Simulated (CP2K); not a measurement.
# SiC (Moissanite 3C) (F-43m) in CP2K: further runs

One crystal, SiC (Moissanite 3C), is run at these levels: PBE+D3(BJ), PBE+D4, PBE+rVV10, PBE+D3(BJ)+ATM; tasks: single point.

Everything below comes from runs of CP2K 2026.2. Logs are shortened: lines on timing, memory, paths and dates and some standing lists are left out, and cuts for length are marked.

**Measured values to compare with.**

“Insight into the structural, elastic and electronic properties of a new orthorhombic 6O-SiC polytype”, 2020, pmc:7200658 quotes, for a bulk crystal of SiC: band gap 2.4 eV (indirect).

The runs below are set against these values where they give the same quantity.

## (1) Starting point

Symmetry: F-43m, No. 216, cubic system. Conventional cell: a = 4.358 Å, b = 4.358 Å, c = 4.358 Å, α = 90.00°, β = 90.00°, γ = 90.00°. Si (site symmetry -43m) has 4 C at 1.89 Å as nearest neighbours. C (site symmetry -43m) is surrounded by 4 Si at 1.89 Å.

## (2) Single point, PBE+D3(BJ)

The input, sic_scf.inp:

```
&GLOBAL
  PROJECT sic_scf
  RUN_TYPE ENERGY_FORCE
  PRINT_LEVEL LOW
&END GLOBAL
&FORCE_EVAL
  METHOD QS
  STRESS_TENSOR ANALYTICAL
  &DFT
    BASIS_SET_FILE_NAME BASIS_MOLOPT_UZH
    POTENTIAL_FILE_NAME POTENTIAL_UZH
    &MGRID
      CUTOFF 450
      REL_CUTOFF 60
      NGRIDS 5
    &END MGRID
    &QS
      METHOD GPW
      EPS_DEFAULT 1.0E-10
    &END QS
    &KPOINTS
      SCHEME MONKHORST-PACK 10 10 10
      GAMMA_CENTERED T
      SYMMETRY T
      SYMMETRY_BACKEND SPGLIB
    &END KPOINTS
    &SCF
      SCF_GUESS ATOMIC
      EPS_SCF 1.0E-6
      MAX_SCF 100
      ADDED_MOS 10
      CHOLESKY OFF
      EPS_EIGVAL 1.0E-7
      &DIAGONALIZATION ON
        ALGORITHM STANDARD
      &END DIAGONALIZATION
      &MIXING ON
        METHOD BROYDEN_MIXING
        ALPHA 0.4
        BETA 1.5
        NBUFFER 8
      &END MIXING
      &SMEAR ON
        METHOD FERMI_DIRAC
        ELECTRONIC_TEMPERATURE [K] 580.226
      &END SMEAR
    &END SCF
    &XC
      &XC_FUNCTIONAL
        &GGA_X_PBE
        &END GGA_X_PBE
        &GGA_C_PBE
        &END GGA_C_PBE
      &END XC_FUNCTIONAL
      &VDW_POTENTIAL
        POTENTIAL_TYPE PAIR_POTENTIAL
        &PAIR_POTENTIAL
          TYPE DFTD3(BJ)
          REFERENCE_FUNCTIONAL PBE
          PARAMETER_FILE_NAME dftd3.dat
          R_CUTOFF 20
        &END PAIR_POTENTIAL
      &END VDW_POTENTIAL
    &END XC
    &PRINT
      &KPOINTS ON
      &END KPOINTS
      &MULLIKEN ON
      &END MULLIKEN
      &MO ON
        ENERGIES T
        OCCUPATION_NUMBERS T
        &EACH
          QS_SCF 0
        &END EACH
        ADD_LAST NUMERIC
      &END MO
    &END PRINT
  &END DFT
  &SUBSYS
    &CELL
      ABC 3.0815713524 3.0815713524 3.0815713524
      ALPHA_BETA_GAMMA 60.0000000002 59.9999999998 60.0000000004
      PERIODIC XYZ
    &END CELL
    &COORD
      Si  0.0000000000 0.0000000000 0.0000000000
      C   4.6223570286 2.6687190748 1.8870693548
    &END COORD
    &KIND Si
      BASIS_SET TZVP-MOLOPT-PBE-GTH-q4
      POTENTIAL GTH-PBE-q4
    &END KIND
    &KIND C
      BASIS_SET TZVP-MOLOPT-PBE-GTH-q4
      POTENTIAL GTH-PBE-q4
    &END KIND
    &PRINT
      &ATOMIC_COORDINATES ON
      &END ATOMIC_COORDINATES
      &CELL ON
      &END CELL
      &SYMMETRY ON
      &END SYMMETRY
    &END PRINT
  &END SUBSYS
  &PRINT
    &FORCES ON
    &END FORCES
    &STRESS_TENSOR ON
    &END STRESS_TENSOR
  &END PRINT
&END FORCE_EVAL
```

Potentials or basis: POTENTIAL_UZH Si GTH-PBE-q4, C GTH-PBE-q4; TZVP-MOLOPT-PBE-GTH basis.

The run is started by

```sh
$ OMP_NUM_THREADS=1 cp2k.psmp -i sic_scf.inp -o sic_scf.out
```

sic_scf.out:

```text

 CP2K| version string:                                       CP2K version 2026.2
 CP2K| Input file name                                               sic_scf.inp

 GLOBAL| Force Environment number                                              1
 GLOBAL| Basis set file name                                    BASIS_MOLOPT_UZH
 GLOBAL| Potential file name                                       POTENTIAL_UZH
 GLOBAL| MM Potential file name                                     MM_POTENTIAL
 GLOBAL| Coordinate file name                                      __STD_INPUT__
 GLOBAL| Method name                                                        CP2K
 GLOBAL| Project name                                                    sic_scf
 GLOBAL| Run type                                                   ENERGY_FORCE
 GLOBAL| FFT library                                                       FFTW3
[... 8 lines left out ...]
 GLOBAL| CPU model name                                                  UNKNOWN

 CELL| Volume [angstrom^3]:                                            20.691963
 CELL| Vector a [angstrom]:       3.082     0.000     0.000   |a| =     3.081571
 CELL| Vector b [angstrom]:       1.541     2.669     0.000   |b| =     3.081571
 CELL| Vector c [angstrom]:       1.541     0.890     2.516   |c| =     3.081571
 CELL| Angle (b,c), alpha [degree]:                                    60.000000
 CELL| Angle (a,c), beta  [degree]:                                    60.000000
 CELL| Angle (a,b), gamma [degree]:                                    60.000000
 CELL| Numerically orthorhombic:                                              NO
 CELL| Periodicity                                                           XYZ

 CELL_REF| Volume [angstrom^3]:                                        20.691963
 CELL_REF| Vector a [angstrom     3.082     0.000     0.000   |a| =     3.081571
 CELL_REF| Vector b [angstrom     1.541     2.669     0.000   |b| =     3.081571
 CELL_REF| Vector c [angstrom     1.541     0.890     2.516   |c| =     3.081571
 CELL_REF| Angle (b,c), alpha [degree]:                                60.000000
 CELL_REF| Angle (a,c), beta  [degree]:                                60.000000
 CELL_REF| Angle (a,b), gamma [degree]:                                60.000000
 CELL_REF| Numerically orthorhombic:                                          NO
 CELL_REF| Periodicity                                                       XYZ
[... 12 lines left out ...]
                             - Atoms:                                          2
                             - Shell sets:                                     2
                             - Shells:                                        14
                             - Primitive Cartesian functions:                  9
                             - Cartesian basis functions:                     36
                             - Spherical basis functions:                     34

  Maximum angular momentum of- Orbital basis functions:                        2
                             - Local part of the GTH pseudopotential:          2
                             - Non-local part of the GTH pseudopotential:      2

[... 126 lines left out ...]
  Overlap energy of the core charge distribution:               0.00000000239109
  Self energy of the core charge distribution:                -23.59011436924540
  Core Hamiltonian energy:                                      6.46594050038334
  Hartree energy:                                              10.52629711582884
  Exchange-correlation energy:                                 -3.04813855407207
  Dispersion energy:                                           -0.02213040677124
  Electronic entropic energy:                                  -0.00000000010339
  Fermi energy:                                                 0.32375985554255

  Total energy:                                                -9.66814571158884
  Total energy (extrapolated to T->0):                         -9.66814571153715

 MO| EIGENVALUES AND OCCUPATION NUMBERS FOR K POINT 1
 MO|
 MO|  Index      Eigenvalue [a.u.]        Eigenvalue [eV]             Occupation
 MO|      1              -0.167857              -4.567615               2.000000
 MO|      2               0.018248               0.496566               2.000000
 MO|      3               0.259011               7.048052               2.000000
 MO|      4               0.259011               7.048054               2.000000
 MO|      5               0.502863              13.683601               0.000000
 MO|      6               0.574499              15.632914               0.000000
 MO|      7               0.574500              15.632936               0.000000
 MO|      8               0.697410              18.977489               0.000000
 MO|      9               0.923030              25.116916               0.000000
 MO|     10               0.923030              25.116919               0.000000
 MO|     11               0.973045              26.477906               0.000000
 MO|     12               1.150795              31.314737               0.000000
 MO|     13               1.184905              32.242910               0.000000
[... 261 lines left out ...]
 MO|      4               0.172807               4.702324               2.000000
 MO|      5               0.411137              11.187600               0.000000
 MO|      6               0.510871              13.901516               0.000000
 MO|      7               0.722554              19.661700               0.000000
 MO|      8               0.783916              21.331448               0.000000
 MO|      9               0.823201              22.400441               0.000000
 MO|     10               1.002561              27.281076               0.000000
 MO|     11               1.116078              30.370038               0.000000
 MO|     12               1.197239              32.578529               0.000000
 MO|     13               1.241420              33.780761               0.000000
 MO|     14               1.372515              37.348039               0.000000
 MO| Sum:                                                               8.000000
 MO| E(Fermi):            0.323760 a.u.          8.809954 eV
 MO| Band gap:            0.238330 a.u.          6.485276 eV

 [... the levels of further k-points ...]

 !-----------------------------------------------------------------------------!
                     Mulliken Population Analysis

 #  Atom  Element  Kind  Atomic population                           Net charge
       1     Si       1          3.606369                              0.393631
       2     C        2          4.393631                             -0.393631
 # Total charge                              8.000000                 -0.000000

 !-----------------------------------------------------------------------------!

 ENERGY| Total FORCE_EVAL ( QS ) energy [hartree]             -9.668144536309860

 FORCES| Atomic forces [hartree/bohr]
 FORCES|   Atom     x               y               z               |f|
 FORCES|      1  4.10559413E-10  4.03267140E-09 -6.22139342E-09   7.42541135E-09
 FORCES|      2 -3.32150476E-09 -5.75892184E-09  5.04140616E-09   8.34346155E-09
 FORCES| Sum    -2.91094535E-09 -1.72625044E-09 -1.17998725E-09
 FORCES| Total atomic force                                       3.58411960E-09

 STRESS| Analytical stress tensor [bar]
 STRESS|                        x                   y                   z
 STRESS|      x       -2.00404647167E+04   1.30201717791E-01   1.13600830109E-01
 STRESS|      y        1.30201717791E-01  -2.00410907513E+04   5.92846870160E-02
 STRESS|      z        1.13600830109E-01   5.92846870160E-02  -2.00407703379E+04
 STRESS| 1/3 Trace                                            -2.00407752686E+04
 STRESS| Determinant                                          -8.04903014488E+12

 STRESS| Eigenvectors and eigenvalues of the analytical stress tensor [bar]
 STRESS|                        1                   2                   3
 STRESS| Eigenvalues  -2.00411206764E+04  -2.00408072364E+04  -2.00403978931E+04
 STRESS|      x          -0.175392621746     -0.330042401835      0.927528674073
 STRESS|      y           0.978478578518      0.045589643893      0.201249237889
 STRESS|      z          -0.108706483792      0.942864570000      0.314943333031
```

Wall time 53 s (1 thread of Arm Neoverse V1, shared host); peak memory 0.25 GiB.

Results:

- Free energy: -263.0836 eV
- Pressure: -2.0 GPa
- Band gap on the k mesh: 1.55 eV, indirect (least direct gap 4.73 eV)
- Mulliken charges: Si +0.39; C -0.39 e

Caveat: Mulliken charges move with the basis; the basis of atomic orbitals isn't converged, which shifts pressures, moduli and gaps.

## (3) Single point, PBE+D4

Edit sic_scf.inp of step 2 so:

```diff
@@ -57,6 +57,5 @@
         &PAIR_POTENTIAL
-          TYPE DFTD3(BJ)
+          TYPE DFTD4
           REFERENCE_FUNCTIONAL PBE
-          PARAMETER_FILE_NAME dftd3.dat
-          R_CUTOFF 20
+          D4_CUTOFF 20
         &END PAIR_POTENTIAL
```

Potentials or basis: POTENTIAL_UZH Si GTH-PBE-q4, C GTH-PBE-q4; TZVP-MOLOPT-PBE-GTH basis.

The run is started by

```sh
$ OMP_NUM_THREADS=1 cp2k.psmp -i sic_scf.inp -o sic_scf.out
```

Wall time 55 s (1 thread of Arm Neoverse V1, shared host); peak memory 0.24 GiB.

It converged, with:

```yaml
Free_energy: -263.1402 eV
Pressure: -1.6 GPa
Band_gap_on_the_k_mesh: 1.55 eV, indirect (least direct gap 4.73 eV)
Mulliken_charges: Si +0.39; C -0.39 e
```

Levels at points of the mesh, in eV from the valence-band top:
| k point | band 1 | band 2 | band 3 | band 4 | band 5 | band 6 | band 7 | band 8 |
| --- | --- | --- | --- | --- | --- | --- | --- | --- |
| (0.00, 0.00, 0.00) | -15.42 | 0.00 | 0.00 | 0.00 | 7.02 | 7.36 | 7.36 | 7.36 |
| (0.00, 0.00, 0.50) | -11.85 | -8.57 | -1.04 | -1.04 | 5.55 | 7.45 | 7.45 | 10.96 |
| (0.00, 0.50, 0.50) | -10.39 | -7.82 | -3.18 | -3.18 | 1.55 | 4.38 | 14.10 | 14.10 |

Caveat: Mulliken charges move with the basis; the basis of atomic orbitals isn't converged, which shifts pressures, moduli and gaps.

## (4) Single point, PBE+rVV10

Edit sic_scf.inp of step 3 so:

```diff
@@ -55,8 +55,9 @@
       &VDW_POTENTIAL
-        POTENTIAL_TYPE PAIR_POTENTIAL
-        &PAIR_POTENTIAL
-          TYPE DFTD4
-          REFERENCE_FUNCTIONAL PBE
-          D4_CUTOFF 20
-        &END PAIR_POTENTIAL
+        POTENTIAL_TYPE NON_LOCAL
+        &NON_LOCAL
+          TYPE RVV10
+          PARAMETERS 10.0 0.0093
+          KERNEL_FILE_NAME rVV10_kernel_table.dat
+          CUTOFF 300
+        &END NON_LOCAL
       &END VDW_POTENTIAL
```

The run is started by

```sh
$ OMP_NUM_THREADS=1 cp2k.psmp -i sic_scf.inp -o sic_scf.out
```

Run time: 81 s. Hardware: 1 thread of Arm Neoverse V1, shared host; peak memory 0.28 GiB.

The run converged. Its results:

```
Free energy            : -262.3725 eV
Pressure               : 2.2 GPa
Band gap on the k mesh : 1.52 eV, indirect (least direct gap 4.70 eV)
Mulliken charges       : Si +0.40; C -0.40 e
```

Levels at points of the mesh, in eV from the valence-band top:
```csv
k point,band 2,band 3,band 4,band 5,band 6,band 7
"(0.00, 0.00, 0.00)",0.00,0.00,0.00,7.00,7.35,7.35
"(0.00, 0.00, 0.50)",-8.58,-1.04,-1.04,5.53,7.43,7.43
"(0.00, 0.50, 0.50)",-7.83,-3.19,-3.19,1.52,4.35,14.09
```

Caveat: Mulliken charges move with the basis; the basis of atomic orbitals isn't converged, which shifts pressures, moduli and gaps.

## (5) Single point, PBE+D3(BJ)+ATM

Edit sic_scf.inp of step 4 so:

```diff
@@ -55,9 +55,11 @@
       &VDW_POTENTIAL
-        POTENTIAL_TYPE NON_LOCAL
-        &NON_LOCAL
-          TYPE RVV10
-          PARAMETERS 10.0 0.0093
-          KERNEL_FILE_NAME rVV10_kernel_table.dat
-          CUTOFF 300
-        &END NON_LOCAL
+        POTENTIAL_TYPE PAIR_POTENTIAL
+        &PAIR_POTENTIAL
+          TYPE DFTD3(BJ)
+          REFERENCE_FUNCTIONAL PBE
+          PARAMETER_FILE_NAME dftd3.dat
+          R_CUTOFF 20
+          CALCULATE_C9_TERM T
+          REFERENCE_C9_TERM T
+        &END PAIR_POTENTIAL
       &END VDW_POTENTIAL
```

The run is started by

```sh
$ OMP_NUM_THREADS=1 cp2k.psmp -i sic_scf.inp -o sic_scf.out
```

Run time: 1.8 min. Hardware: 1 thread of Arm Neoverse V1, shared host; peak memory 0.25 GiB.

The run converged. Its results:

| Item | Value |
| --- | --- |
| Free energy | -263.0600 eV |
| Pressure | -1.6 GPa |
| Band gap on the k mesh | 1.55 eV, indirect (least direct gap 4.73 eV) |
| Mulliken charges | Si +0.39; C -0.39 e |

Levels at points of the mesh, in eV from the valence-band top:
```tsv
k point	band 2	band 3	band 4	band 5	band 6	band 7
(0.00, 0.00, 0.00)	0.00	0.00	0.00	7.02	7.36	7.36
(0.00, 0.00, 0.50)	-8.57	-1.04	-1.04	5.55	7.45	7.45
(0.00, 0.50, 0.50)	-7.82	-3.18	-3.18	1.55	4.38	14.10
```

Caveat: Mulliken charges move with the basis; the basis of atomic orbitals isn't converged, which shifts pressures, moduli and gaps.

## (6) Summary

```csv
level,cutoff radius of the dispersion sum (A),cutoff of the non-local correlation (Ry),gap on the mesh (eV),pressure (GPa)
PBE+D3(BJ),20,-,1.55,-2.0
PBE+D4,20,-,1.55,-1.6
PBE+rVV10,-,300,1.52,2.2
PBE+D3(BJ)+ATM,20,-,1.55,-1.6
```

Alike in all rows: task single point; potentials or basis POTENTIAL_UZH Si GTH-PBE-q4, C GTH-PBE-q4; TZVP-MOLOPT-PBE-GTH basis; no spin polarisation; cell as given; k mesh 10 × 10 × 10; smearing fermi-dirac 0.05 eV.

Caveats: the basis of atomic orbitals isn't converged, which shifts pressures, moduli and gaps.

Total energies depend on the potentials used, so only differences within one code and one set of settings carry meaning.

## (7) How close it comes

Step 2. A measured gap of SiC is 2.4 eV (indirect; quoted in “Insight into the structural, elastic and electronic properties of a new orthorhombic 6O-SiC polytype”, 2020, pmc:7200658); the calculated 1.55 eV misses it by -0.85 eV. The value is that of PBE+D3(BJ) in an atomic basis (POTENTIAL_UZH Si GTH-PBE-q4, C GTH-PBE-q4; TZVP-MOLOPT-PBE-GTH basis), whose error adds to the functional's, on a finite k mesh, which can miss the band edges, without temperature or zero-point motion. Semilocal functionals fall short of measured gaps as a rule.

Step 3. A measured gap of SiC is 2.4 eV (indirect; quoted in “Insight into the structural, elastic and electronic properties of a new orthorhombic 6O-SiC polytype”, 2020, pmc:7200658); the calculated 1.55 eV misses it by -0.85 eV. The value is that of PBE+D4 in an atomic basis (POTENTIAL_UZH Si GTH-PBE-q4, C GTH-PBE-q4; TZVP-MOLOPT-PBE-GTH basis), whose error adds to the functional's, on a finite k mesh, which can miss the band edges, without temperature or zero-point motion. Semilocal functionals fall short of measured gaps as a rule.

Step 4. Against the measured gap of SiC, 2.4 eV (indirect; quoted in “Insight into the structural, elastic and electronic properties of a new orthorhombic 6O-SiC polytype”, 2020, pmc:7200658), the calculated 1.52 eV is off by -0.88 eV. The value is that of PBE+rVV10 in an atomic basis (POTENTIAL_UZH Si GTH-PBE-q4, C GTH-PBE-q4; TZVP-MOLOPT-PBE-GTH basis), whose error adds to the functional's, on a finite k mesh, which can miss the band edges, without temperature or zero-point motion. Semilocal functionals fall short of measured gaps as a rule.

Step 5. Against the measured gap of SiC, 2.4 eV (indirect; quoted in “Insight into the structural, elastic and electronic properties of a new orthorhombic 6O-SiC polytype”, 2020, pmc:7200658), the calculated 1.55 eV is off by -0.85 eV. The value is that of PBE+D3(BJ)+ATM in an atomic basis (POTENTIAL_UZH Si GTH-PBE-q4, C GTH-PBE-q4; TZVP-MOLOPT-PBE-GTH basis), whose error adds to the functional's, on a finite k mesh, which can miss the band edges, without temperature or zero-point motion. Semilocal functionals fall short of measured gaps as a rule.
